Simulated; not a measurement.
Runs of the program on MnGe. Symmetry: P2_13, No. 198, cubic system. The conventional cell has a = 4.725 Å, b = 4.725 Å, c = 4.725 Å, α = 90.00°, β = 90.00°, γ = 90.00°. Around Ge (site symmetry 3) lie 7 Mn at 2.41 to 2.65 Å. Mn (site symmetry 3) is surrounded by 7 Ge at 2.41 to 2.65 Å. The cell is a database's computed one.

```csv
spin,fixed moment (μB),pressure (GPa),moment (μB),largest force (eV/Å)
"collinear, ferromagnetic start",8.0,-3.6,8.00,0.07
"collinear, program default start",0.0,(b),0.00,(c)
"collinear, ferromagnetic start",20.0,52.0,20.00,1.63
"collinear, ferromagnetic start",16.0,30.8,16.00,1.16
"collinear, ferromagnetic start",12.0,11.2,12.00,(a)
"collinear, ferromagnetic start",4.0,-10.5,4.00,0.36
"collinear, ferromagnetic start",24.0,73.7,24.00,2.09
"collinear, ferromagnetic start",32.0,124.4,32.00,2.11
```

Alike in all rows: task single point; level PBEsol; potentials or basis built-in PAW; cell as given; k mesh 5 × 5 × 5; cutoff (eV) 420; smearing fermi-dirac 0.05 eV.

Estimate the missing entries.

(a) 0.52; (b) -12.6; (c) 0.35.

Caveats: the total moment is fixed, so each spin has its own Fermi level; the PAW data sets come from PBE, with cores solved anew for the run's functional, which leaves a small shift of forces and pressure; the thresholds are loose for stress; the pressure on the cell as given is tens of GPa (some runs); forces of over 1 eV/Å show positions far from the minimum, so gaps and moduli don't describe the material at rest (some runs).

Run times: 8 timed runs behind this (PBEsol single point; inputs of 8 atoms) took 1.4 to 4.2 s of wall time each (median 3.1 s), on 4 threads of Intel Xeon 6975P-C (Granite Rapids). Launch command: `dft run input.yaml --threads 4 --pin off --max-ram 11264MiB --backend cpu --events-out ev --progress --plain --runs-dir out`. The hosts were shared, and the program was a development build.
